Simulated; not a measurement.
## ¹¹B quadrupole couplings across 4 crystals

Level of theory: DFT, PBE, plane waves and PAW, scalar-relativistic, 420 eV cutoff. Q = 40.59 mb (Pyykkö 2018), I = 3/2. The cells come from the COD and the Materials Project (computed, not necessarily observed phases), with the atoms as given or relaxed (PBE, cell held). Forces reach 0.2 eV/Å in them. Spin–orbit coupling is left out. At most two sites a crystal are listed; metals, magnetic cells and gradients under 0.03 × 10²¹ V/m² (0.12 where the gap is under 1 eV) that symmetry doesn't force to zero are left out, and those under about 0.1 are uncertain even in sign.

```
  crystal  space group                                                  first shell of B  C_Q (MHz)     η
    BH3O3         P3_2                                                     3 O at 1.38 Å       2.24  0.01
B5H12NO12         Aea2                                                3 O at 1.37–1.39 Å       2.30  0.20
B5H12NO12         Aea2                                                3 O at 1.36–1.39 Å       2.31  0.24
LiBH16O10           P1                                                4 O at 1.47–1.51 Å     -0.244  0.50
   NaB3H8       Pmn2_1  3 H at 1.21–1.27 Å, 2 B at 1.78–1.79 Å; also 2 Na at 2.99–3.04 Å       1.01  0.33
   NaB3H8       Pmn2_1            4 H at 1.21–1.44 Å, 2 B at 1.79 Å; also 1 Na at 3.19 Å       1.85  0.71
```

Cost: 4 timed runs behind this (inputs of 24 to 60 atoms) took 51 s to 3.5 min of wall time each, on one thread of Arm Neoverse V1. Launch command of the longest: `dft run input.yaml --threads 1 --pin off --max-ram 3072MiB --backend cpu --events-out ev --progress --plain --runs-dir out`. The hosts were shared, and the program was a development build.
